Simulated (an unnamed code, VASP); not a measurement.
One calculation of Ta2C, two programs

```
Ta C
1.0
     3.11489    0.00000    0.00000
    -1.55744    2.69757    0.00000
     0.00000    0.00000    4.93930
Ta C
2 1
Direct
  0.33333 0.66667 0.25390
  0.66667 0.33333 0.74610
  0.00000 0.00000 0.00000
```

Alike in both runs: task relaxation of cell and atoms; functional PBE; dispersion D3(BJ); k mesh 6 × 6 × 4; occupations gaussian, width 0.1 eV; no spin polarisation.

|  | VASP | unnamed code |
| --- | --- | --- |
| version | VASP 6.6.1 | unnamed code |
| potentials or method | VASP PAW PBE potentials, release 64 (Ta_pv, C) | scalar-relativistic, plane waves, PAW |
| plane-wave cutoff (eV) | 600 | 420 |
| valence electrons in the cell | 26 | 30 |

VASP gave:

| Quantity | Value |
| --- | --- |
| gap on the k mesh at the Fermi level, each at its own relaxed structure (eV) | none |
| relaxed volume (Å³/atom) | 13.62 |
| relaxed cell length with the largest relative difference (Å) | 3.095 |
| energy change over the relaxation (meV/atom) | -3 |

Estimate the unnamed code's values.

gap on the k mesh at the Fermi level, each at its own relaxed structure (eV): none; relaxed volume (Å³/atom): 13.61; relaxed cell length with the largest relative difference (Å): 3.094; energy change over the relaxation (meV/atom): -3.

A gap of «none» marks a metal or a gap that the smearing closes. The two sets of potentials don't hold the same shells in valence. The unnamed code warned: «structure_snapped_to_symmetry».

Caveats: the k mesh is coarse (spacing up to 0.39 Å⁻¹), so the values aren't converged; pairwise dispersion overbinds metals, which lowers pressure and volume. Spin-orbit coupling is left out, which matters for the levels of Ta.

Time and hardware:

|  | VASP | unnamed code |
| --- | --- | --- |
| wall time | not given | 7.8 s |
| run on | 1 core | 1 thread |
| processor | Intel Xeon 6975P-C (Granite Rapids) | Arm Neoverse V1 |
| launch command | `mpirun -np 1 vasp_std > vasp.out` | `dft run input.yaml --threads 1 --pin off --max-ram 2048MiB --backend cpu --events-out ev --progress --plain --runs-dir out` |

Each time is that of a single run on a host shared with other jobs, which can slow it. The unnamed code's time covers its whole relaxation, of 6 steps. The unnamed code was a development build. These times show the scale of the cost.
